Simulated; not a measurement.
## SCF questions for Ni

We look at Ni: an experimental structure (space group Fm-3m), with 1 atom per cell. Source: COD entry 9012986, which need not be the ambient phase.

```xyz
1
Lattice="0.0000 1.7677 1.7677 1.7677 0.0000 1.7677 1.7677 1.7677 0.0000" Properties=species:S:1:pos:R:3 pbc="T T T"
Ni    0.0000    0.0000    0.0000
```

Numbers behind element symbols give the atom's place in this list.

These are results of DFT, PBE, PAW, plane waves, scalar-relativistic (development build ahead of 0.2.0), not measurements.

```json
{
 "Plane-wave cutoff": "420 eV",
 "k-point mesh": "12×12×12 (Γ-centred)",
 "Occupations": "Fermi–Dirac smearing, 0.1 eV",
 "Valence electrons": "18",
 "Spin": "off"
}
```

The starting density is a sum of atomic densities corrected by a trained network, so it is already close to self-consistency.

Spin is off, though the compound may be magnetic.

Default run: converged in 6 iterations, with no gap on the k-mesh. The search for lower states is off, and runs that name a mixer don't switch to direct minimisation.

(1) What happens with direct minimisation (limit 150 iterations)?

(2) Outcome with Anderson, β 0.8, history 4, no preconditioner (limit 100 iterations)?

(3) Outcome with linear mixing, β 0.7, Kerker (limit 100 iterations)?

(4) Rank these settings by the iterations they needed, fewest first.
A. 2 bands beyond the filled ones
B. linear mixing, β 0.2, no preconditioner
C. Anderson, β 0.8, history 4, no preconditioner
D. direct minimisation

Results:

(1) Converged in 4 iterations: the same free energy.

(2) Converged in 5 iterations: the same free energy.

(3) Not converged after 100 iterations. The run falls into a cycle of 2 steps and the residual stays around 1e+02 eV: the energy estimate swings by 2.6 eV, as each step overshoots and the next one undoes it.

(4) D (4), C (5), A (6), B (14).

Cost: 6 timed runs behind this (1 unconverged or failed) lasted 0.54 to 8.9 s of wall time each (median 0.67 s), on 2 threads of Arm Neoverse V1. Launch command: `dft run input.yaml --threads 2 --pin off --max-ram 5120MiB --backend cpu --events-out ev --progress --plain --runs-dir out`. The hosts were shared, so the times are rough.
